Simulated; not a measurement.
## YZn: what symmetry allows forces and stress to be

```yaml
crystal:
  lattice:
    - [-0.01200, 2.90722, 2.88145]
    - [2.83789, 0.00000, 2.86945]
    - [2.84989, 2.90722, -0.01200]
  atoms:
    - { symbol: Y, position: [0.00506, 0.99494, 0.00506] }
    - { symbol: Zn, position: [0.49494, 0.50506, 0.49494] }
```

Computed with DFT PBEsol, scalar-relativistic, plane waves, PAW.

Plane waves to 420 eV, a k mesh through Γ of 12×12×12 on the computed 2-atom cell and Gaussian smearing (0.10 eV); no spin polarisation.

This distorted cell has space group C2, with 2 operations.

Question: Without a calculation: in which directions can each atom feel a force?

Answer: A force must be left unchanged by every operation that keeps its atom in place, so it lies in the space that those operations leave fixed. Atoms that the group maps onto each other feel forces of one size.
```json
{"atom": "Y1", "site symmetry": "2", "operations at the site": "2", "equivalent to atom": "1", "allowed force (Cartesian)": "along (0.00, 1.00, 0.00)"}
{"atom": "Zn2", "site symmetry": "2", "operations at the site": "2", "equivalent to atom": "2", "allowed force (Cartesian)": "along (0.00, 1.00, 0.00)"}
```

That leaves 2 independent force components of 6, tied by 1 condition that the forces sum to zero, so 1 remains. A relaxation in this cell that keeps the symmetry moves the atoms in these directions alone.

Question: And the stress tensor?

Answer: It must be invariant under the point group, which leaves 4 independent components: yz, xy vanish.

Question: Do the computed values obey this?

Answer: Yes. Forces (eV/Å):
```
Y1   0.000 -0.191  0.000
Zn2  0.000  0.191  0.000
```

Stress (GPa, compression positive, xx yy zz yz xz xy): 3.93 1.01 2.12 0.00 -0.07 0.00. The program imposes the same operations on density, forces and stress, so this confirms the analysis and is no independent test of the calculation.

The PBEsol single point behind this (2 atoms in its input) took 35 s (wall time) on one thread (processor not recorded). The program was a development build.
